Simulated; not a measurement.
A crystal relaxed with r2SCAN has space group I4/mmm (No. 139) and a = 4.090 Å, c = 12.745 Å.

```
atom  site       x       y       z
  Sr    4e  0.5000  0.5000  0.1474
  Hf    2a  0.0000  0.0000  0.0000
  Xx    4c  0.0000  0.5000  0.0000
  Xx    4e  0.5000  0.5000  0.3357
```

r2SCAN gives an indirect gap of 4.28 eV, from X to Γ; the least direct gap is 4.37 eV at Γ. With HSE06 the valence top lies at X and the conduction bottom at Γ, 5.27 eV higher; the smallest vertical gap, at Γ, is 5.43 eV. With PBE the valence top lies at X and the conduction bottom at Γ, 3.74 eV higher; the smallest vertical gap, at Γ, is 3.82 eV. Meshes: r2SCAN 8×8×8, HSE06 6×6×6, PBE 8×8×8. r2SCAN's ε∞ is 3.8 along x and y, 3.9 along z.

Q: Which element is Xx?
A. S
B. Te
C. Se
D. O

A: D. Xx is O: Sr2HfO4 (I4/mmm) from a database of computed structures. Sr has 9 O at 2.40–2.90 Å; Hf has 6 O at 2.05–2.09 Å; O has 2 Hf at 2.05 Å and 4 Sr at 2.78 Å; O has 1 Hf at 2.09 Å and 5 Sr at 2.40–2.90 Å.

No spin polarisation and no zero-point or thermal motion.

The runs are scalar-relativistic, without spin-orbit coupling.

Run times: 7 timed runs behind this (inputs of 7 atoms) took 3.2 s to 3.7 min of wall time each (median 27 s), on 4 threads of AMD EPYC 9R45 (Zen 5). For example: PBE band structure, 3.2 s; r2SCAN single point, 4 s; r2SCAN relaxation, 27 s; HSE06 single point, 2.3 min. This isn't a like-for-like benchmark. The hosts were shared, and the program was a development build.
